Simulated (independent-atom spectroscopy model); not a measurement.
Peak areas are calculated for a homogeneous solid (computed cross sections, dipole angular factors, TPP-2M paths, tabulated binding energies of the elements, no chemical shifts). The TPP-2M gap parameter is set to 0, which shortens the paths if the solid is an insulator. Listed are full shells bound by more than 14 eV, with kinetic energy above 150 eV and area above 1 % of the strongest (a doublet is listed only if both partners pass the cuts on binding and kinetic energy, and then whole if its stronger partner passes 1 %); Auger lines and the 2s levels of N, O and F are left out, and shallow levels are bands in real solids. Conditions: photon energy 1253.6 eV, 54.7° between source and analyser; density 6.389 g/cm³.

**Question.** Which composition gives this spectrum?

| binding energy (eV) | relative intensity |
| --- | --- |
| 23.9 | 12.9 |
| 24.9 | 9.0 |
| 83.6 | 18.4 |
| 88.6 | 28.2 |
| 91.4 | 14.6 |
| 137.1 | 5.2 |
| 139.8 | 14.0 |
| 484.9 | 86.7 |
| 493.2 | 59.2 |
| 532.0 | 65.7 |
| 714.6 | 36.2 |
| 756.5 | 16.3 |
| 884.7 | 9.7 |
| 1021.8 | 100.0 |
| 1044.9 | 48.6 |

In this model the signal per atom, relative to the largest, is 1.00 for the peak at 484.9, 0.577 for the peak at 1021.8, 0.189 for the peak at 532.0.

A. ZnSn₂O₅
B. Zn₂Sn₃O₈
C. Zn₃Sn₂O₇
D. Zn₂SnO₄

**Answer.** D. Assignments: 23.9 Sn 4d5/2, 24.9 Sn 4d3/2, 83.6 Sn 4p, 88.6 Zn 3p3/2, 91.4 Zn 3p1/2, 137.1 Sn 4s, 139.8 Zn 3s, 484.9 Sn 3d5/2, 493.2 Sn 3d3/2, 532.0 O 1s, 714.6 Sn 3p3/2, 756.5 Sn 3p1/2, 884.7 Sn 3s, 1021.8 Zn 2p3/2, 1044.9 Zn 2p1/2. Intensity over signal per atom gives Sn 86.7/1.00 ≈ 87, Zn 100.0/0.577 ≈ 170, O 65.7/0.189 ≈ 350, in the ratio 1 : 2 : 4.
